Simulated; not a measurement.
La3LuNi8Ge6P2: frames of a relaxation, 3 La, 1 Lu on the 4 sites of La, cell and atoms relaxed

Level of theory: PBE, no spin polarisation, scalar-relativistic; plane waves to 420 eV (PAW set soft_2), k-mesh 4×4×2.

Positions in Å and forces in eV/Å; free energies count from the last frame, each frame in a plane-wave basis chosen at its own cell.

```
20
Lattice="4.103 4.103 0.000 4.103 -4.103 0.000 0.000 0.000 -9.890" Properties=species:S:1:pos:R:3:forces:R:3 pbc="T T T" step=1 dE=0.188eV
Ge    4.138    0.011   -3.591   -0.440    0.038   -0.663
Ge    0.025   -0.017   -3.608   -0.114    0.228   -0.303
Ge    0.006   -0.022   -6.247   -0.174    0.214   -0.008
Ge    4.111    0.013   -6.272   -0.198   -0.144    0.281
Ge    2.024    2.045   -1.292    0.268   -0.010    0.160
Ge    2.034   -2.075   -1.339    0.303   -0.105    0.398
La    0.010    0.014   -9.849   -0.162   -0.125    0.082
La    4.082    0.024   -9.801    0.019   -0.183   -0.255
Lu    2.028    2.033   -4.983    0.102    0.035   -0.052
La    2.058   -2.058   -4.987    0.147    0.023    0.062
Ni    4.139   -2.026   -7.551   -0.237   -0.189    0.464
Ni    4.109    2.043   -7.512   -0.171    0.134    0.215
Ni    2.081   -0.027   -2.430   -0.035    0.292   -0.259
Ni    6.141   -0.039   -2.478    0.405   -0.074    0.030
Ni    2.032    0.009   -7.510    0.078   -0.043    0.212
Ni    6.138   -0.028   -7.509    0.178    0.015    0.236
Ni    4.122    2.070   -2.426   -0.566   -0.085   -0.233
Ni    4.096   -2.033   -2.451    0.091   -0.133   -0.197
P     2.047    2.053   -8.530    0.191   -0.039   -0.241
P     2.026   -2.074   -8.541    0.314    0.152    0.071
```

```
20
Lattice="4.130 4.130 -0.001 4.130 -4.130 0.000 0.001 0.000 -9.789" Properties=species:S:1:pos:R:3:forces:R:3 pbc="T T T" step=6 dE=0.000eV
Ge    4.132   -0.004   -3.619    0.000    0.000    0.003
Ge    0.002   -0.003   -3.618    0.000    0.000    0.002
Ge    0.000   -0.005   -6.182    0.000    0.000    0.004
Ge    4.130   -0.005   -6.183    0.000    0.000    0.004
Ge    2.065    2.060   -1.248    0.000    0.001    0.009
Ge    2.065   -2.070   -1.353    0.000    0.000   -0.002
La    0.001   -0.004   -9.734    0.000    0.000   -0.002
La    4.131   -0.004   -9.735    0.000    0.000   -0.002
Lu    2.066    2.061   -4.939    0.000    0.001   -0.009
La    2.066   -2.069   -4.918    0.000    0.000    0.000
Ni    4.158   -2.070   -7.393    0.000    0.000   -0.001
Ni    4.108    2.060   -7.393   -0.002    0.001   -0.001
Ni    2.067    0.036   -2.461   -0.001    0.001   -0.002
Ni    6.197   -0.047   -2.462    0.000   -0.001   -0.001
Ni    2.065    0.022   -7.392    0.000    0.001   -0.001
Ni    6.195   -0.027   -7.393    0.000   -0.001    0.000
Ni    4.088    2.061   -2.462   -0.001    0.000   -0.002
Ni    4.171   -2.069   -2.461    0.001    0.000   -0.002
P     2.067    2.062   -8.444    0.001   -0.001    0.003
P     2.067   -2.068   -8.408    0.000    0.000    0.002
```

Caveats: a metal with Cr, Mn, Fe, Co or Ni was run without spin, and may be magnetic.

Run time: the PBE cell relaxation behind this (20 atoms in its input) took 3.8 min of wall time on 8 threads of Arm Neoverse V1, with a peak memory of 2.9 GiB. The command was `dft run input.yaml --threads 8 --pin off --max-ram 14336MiB --backend cpu --events-out ev --progress --plain --runs-dir out`. The host was shared with other jobs. The program was a development build.
